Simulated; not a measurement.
**Relaxation of ZrS₃**

Theory: DFT PBEsol, scalar-relativistic, plane waves, PAW. Settings: 420 eV cutoff, 8×10×6 k-mesh, Gaussian smearing of 0.01 eV, no spin polarisation.

What was changed: relaxed at 25 GPa.

Other phases may be more stable at this pressure.

Command:

```bash
dft run input.yaml --threads 2 --pin off --max-ram 5120MiB --backend cpu --events-out ev --progress --plain --runs-dir out
```

Input:

```yaml
crystal:
  lattice:
    - [4.6944571768, 0.0, 0.0199455542]
    - [0.0, 3.3885048413, 0.0]
    - [-1.0406282887, 0.0, 7.958239557]
  atoms:
    - { symbol: Zr, position: [0.2849379745, 0.75, 0.6669666474] }
    - { symbol: Zr, position: [0.7150620255, 0.25, 0.3330333526] }
    - { symbol: S, position: [0.8741712864, 0.75, 0.137849796] }
    - { symbol: S, position: [0.1258287136, 0.25, 0.862150204] }
    - { symbol: S, position: [0.2365576785, 0.25, 0.4391692774] }
    - { symbol: S, position: [0.7634423215, 0.75, 0.5608307226] }
    - { symbol: S, position: [0.5545467682, 0.25, 0.8423251712] }
    - { symbol: S, position: [0.4454532318, 0.75, 0.1576748288] }
basis:
  ecutwfc: 420
kpoints:
  mp_grid: { grid: [8, 10, 6] }
hamiltonian:
  xc: pbesol
scf:
  occupations: { method: gaussian, width: 0.01 }
output:
  forces: true
  stress: true
  eigenvalues: true
relax:
  adjacent_minimum: "off"
  f_tol: 0.008
  max_steps: 50
  cell: { stress_tol: 0.08, p_target: 25.0 }
```

F is the free energy. Steps run on the plane waves of an earlier cell, but the last one, and at times one on the way, on a freshly chosen basis, so a repeated geometry can differ a little in energy. The relaxation lowers the enthalpy F + PV at the target pressure, so F itself can rise.

At steps 2, 9 F + PV rises: a step can overshoot before the optimiser corrects it.

Steps:

| step | F − F(1) (eV) | largest force component (eV/Å) | V (Å³/atom) | P (GPa) |
| --- | --- | --- | --- | --- |
| 1 | 0.0000 | 1.131 | 15.833 | 26.78 |
| 2 | 1.2531 | 1.644 | 15.033 | 29.31 |
| 3 | 0.1190 | 0.678 | 15.641 | 25.77 |
| 4 | 0.2890 | 0.154 | 15.463 | 25.63 |
| 5 | 0.2724 | 0.081 | 15.471 | 25.18 |
| 6 | 0.3034 | 0.062 | 15.443 | 24.97 |
| 7 | 0.3905 | 0.234 | 15.358 | 24.83 |
| 8 | 0.6215 | 0.913 | 15.041 | 25.88 |
| 9 | 1.5113 | 4.442 | 14.798 | 33.34 |
| 10 | 0.4390 | 0.644 | 15.082 | 25.34 |
| 11 | 0.2000 | 0.895 | 15.268 | 23.69 |
| 12 | 0.2500 | 0.141 | 15.180 | 24.88 |
| 13 | 0.2893 | 0.130 | 15.148 | 25.03 |
| 14 | 0.2712 | 0.004 | 15.161 | 25.01 |
| 15 | 0.2703 | 0.003 | 15.162 | 24.98 |
| 16 | 0.2711 | 0.003 | 15.162 | 24.98 |

Relaxed structure:

```
CELL_PARAMETERS angstrom
4.60414 0.00000 -0.02366
0.00000 3.36427 0.00000
-1.09401 0.00000 7.83642
ATOMIC_POSITIONS crystal
Zr 0.29508 0.75000 0.68392
Zr 0.70492 0.25000 0.31608
S 0.94234 0.75000 0.14306
S 0.05766 0.25000 0.85694
S 0.23664 0.25000 0.44458
S 0.76336 0.75000 0.55542
S 0.61432 0.25000 0.85721
S 0.38568 0.75000 0.14279
```

The structure is monoclinic, space group P2_1/m (No. 11). Conventional cell: a = 4.604 Å, b = 3.364 Å, c = 7.912 Å, α = 90.00°, β = 98.24°, γ = 90.00°. Zr (site symmetry m) has 8 S at 2.51 to 2.52 Å as nearest neighbours. S (site symmetry m) is surrounded by 1 S at 2.04 Å. S (site symmetry m) is surrounded by 4 Zr at 2.51 to 2.52 Å. S (site symmetry m) is surrounded by 1 S at 2.04 Å.

The run converged. It took 6.1 min on 2 threads of Arm Neoverse V1, on a shared host, peak memory 0.81 GiB.